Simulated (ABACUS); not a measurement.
## TiGa under changes of volume

One of the cells (15.451 Å³/atom); the others are scaled copies at fixed shape and fractional positions:

```
Ga Ti
1.0
     2.79596    0.00000    0.00000
     0.00000    2.79596    0.00000
     0.00000    0.00000    3.95289
Ga Ti
1 1
Direct
  0.00000 0.00000 0.00000
  0.50000 0.50000 0.50000
```

The cell comes from a database or a generator and needn't be the stable form of this composition.

```yaml
Program: ABACUS 3.10.1
Functional: PBE
Potentials_or_basis: PseudoDojo NC SR 0.4.1 PBE standard
Cutoff: 1361 eV
Density_cutoff: 5442 eV
Basis: DZP LCAO (the cutoffs set its grid)
k_mesh: 9 × 9 × 7
Occupations: fermi-dirac, width 0.05 eV
Spin: no spin polarisation
```

```csv
volume (Å³/atom),energy over the lowest point (meV/atom),pressure (GPa)
14.524,?,?
14.833,28.12,9.2
15.142,13.38,6.2
15.451,4.25,3.4
15.760,0.00,1.0
16.069,0.28,-1.2
16.378,4.71,-3.2
```

**Question.** What does the run at 14.524 Å³/atom give?

**Answer.** Energy over the lowest point 48.94 meV/atom; pressure 12.5 GPa.

Worked out: A Birch-Murnaghan fit of order 3 (a polynomial in V^(-2/3)) to the other rows has its minimum at 15.89 Å³/atom with B0 = V·E''(V) = 115 GPa and B' = 4.0 at fixed shape and positions, which overstates the stiffness. It gives 48.88 meV/atom at 14.524 Å³/atom, against the run's 48.94, and -dE/dV = 12.4 GPa, against 12.5.

Energies are extrapolated to zero smearing.

Caveats: the atomic orbitals were generated for these runs and aren't a published set; the basis of atomic orbitals isn't converged, which shifts pressures, moduli and gaps.

Time and hardware: 7 timed runs behind this (PBE equation of state; inputs of 2 atoms) took 5.7 to 6.6 s of wall time each (median 6.3 s), on 4 MPI ranks of AMD EPYC 7B13 (Zen 3). Launch command: `OMP_NUM_THREADS=1 mpirun -np 4 abacus > log`. The hosts were shared with other jobs.
